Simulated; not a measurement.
The system is MnI2.

```
CELL_PARAMETERS angstrom
4.16000 0.00000 0.00000
-2.08000 3.60267 0.00000
0.00000 0.00000 6.82000
ATOMIC_POSITIONS crystal
I 0.66667 0.33333 0.75000
I 0.33333 0.66667 0.25000
Mn 0.00000 0.00000 0.00000
```

Program: an electronic-structure code. Alike in all runs: task single point; potentials or basis built-in PAW; spin collinear, ferromagnetic start; cell as given; k mesh 4 × 4 × 3; cutoff (eV) 500; smearing fermi-dirac 0.05 eV; the mesh is coarse, so values aren't converged.

Question: Order these runs on this cell by their band gap on the k mesh, lowest first.
A. level r2SCAN0; share of exact exchange 0.25
B. level r2SCAN0 form with a typed share of exact exchange; share of exact exchange 0.1
C. level r2SCAN0 form with a typed share of exact exchange; share of exact exchange 0.5
D. level r2SCAN0 form with a typed share of exact exchange; share of exact exchange 0
E. level r2SCAN0 form with a typed share of exact exchange; share of exact exchange 0.35

Answer: D (2.14 eV), B (3.15 eV), A (4.54 eV), E (5.39 eV), C (6.50 eV).

Caveats: all runs use coarse meshes; the magnetic or orbital state may not be the lowest; odd divisions of the mesh miss points on the zone boundary, where band edges often lie, so the gap on the mesh can be too wide; spin-orbit coupling is left out, which moves the levels of the heavy elements.

A k mesh can miss the band edges.

Run times: 5 timed runs behind this (inputs of 3 atoms) needed 13 s to 1.9 min of wall time each (median 1.7 min), on 2 threads of Arm Neoverse V1. Among them: r2SCAN0 single point, 1.7 min. Launch command: `dft run input.yaml --threads 2 --pin off --max-ram 5632MiB --backend cpu --events-out ev --progress --plain --runs-dir out`. The hosts were shared, so the times are rough. The program was a development build.
